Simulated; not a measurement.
CuF2: band structure with PBEsol

Crystal: CuF2.

```
CELL_PARAMETERS angstrom
3.32000 0.00000 0.00000
0.00000 4.54000 0.00000
-2.78687 0.00000 4.55893
ATOMIC_POSITIONS crystal
Cu 0.00000 0.50000 0.50000
Cu 0.00000 0.00000 0.00000
F 0.25600 0.20000 0.80000
F 0.74400 0.70000 0.70000
F 0.74400 0.80000 0.20000
F 0.25600 0.30000 0.30000
```

| Property | Result |
| --- | --- |
| Program | unnamed code |
| Task | band structure |
| Functional | PBEsol |
| Potentials or basis | built-in PAW |
| Cutoff | 420 eV (not typed: the program's choice for these potentials) |
| k mesh | 9 × 6 × 6 |
| Occupations | fermi-dirac, width 0.05 eV |
| Spin | no spin polarisation |
| Path | [["G", "Y", "H", "C", "E", "M1", "A", "X", "H1"], ["M", "D", "Z"], ["Y", "D"]] |
| Points for each segment of the path | 14 |

| Property | Result |
| --- | --- |
| Pressure | -0.8 GPa |
| Largest force | 0.225 eV/Å |
| Band gap on the k mesh | none (metal or under the smearing width) |

Forces on the atoms (eV/Å):
```
Cu   0.000  0.000  0.000
Cu   0.000  0.000  0.000
F   -0.026  0.158 -0.159
F    0.026  0.158  0.159
F    0.026 -0.158  0.159
F   -0.026 -0.158 -0.159
```

Stress tensor (GPa, compression positive):
```
-1.24  0.00 -0.13
 0.00 -0.56  0.00
-0.13  0.00 -0.68
```

Levels at the corners of the path, in eV from the Fermi level:
```tsv
point	band 30	band 31	band 32	band 33	band 34	band 35	band 36	band 37
Γ	-1.14	-0.81	-0.19	-0.03	0.72	3.15	8.50	8.63
Y	-1.19	-0.44	-0.44	0.00	0.00	5.71	5.71	9.56
H	-1.13	-1.02	-0.98	-0.05	0.65	7.93	8.54	8.80
C	-1.13	-1.02	-0.97	-0.04	0.72	7.87	8.74	9.16
E	-1.28	-0.78	-0.78	-0.13	-0.13	8.13	8.13	10.25
M1	-1.24	-0.82	-0.82	-0.09	-0.09	8.15	8.15	10.25
A	-1.17	-0.98	-0.98	0.29	0.29	8.54	8.54	9.12
X	-1.15	-0.76	-0.76	-0.40	-0.40	7.51	7.51	10.71
H1	-1.13	-1.02	-0.98	-0.05	0.65	7.93	8.54	8.80
M	-1.24	-0.82	-0.82	-0.09	-0.09	8.15	8.15	10.25
D	-1.05	-0.65	-0.65	0.02	0.02	7.02	7.02	8.04
Z	-1.18	-0.47	-0.47	0.05	0.05	5.73	5.73	9.53
Y	-1.19	-0.44	-0.44	0.00	0.00	5.71	5.71	9.56
D	-1.05	-0.65	-0.65	0.02	0.02	7.02	7.02	8.04
```

Wall time 5.7 s on 2 threads of AMD EPYC 9R45 96-Core Processor (Zen 5), on a shared host, peak memory 0.59 GiB.

Caveat: the pressure holds a Pulay correction of +0.8 GPa for the finite cutoff; the run has no spin polarisation; semilocal functionals often make such compounds metallic where correlation or magnetic order opens a gap, which also shifts bond lengths; the PAW data sets come from PBE, with cores solved anew for the run's functional, which leaves a small shift of forces and pressure. With open d or f shells a metallic result of PBEsol can be an artefact of self-interaction; +U or a hybrid may open a gap.
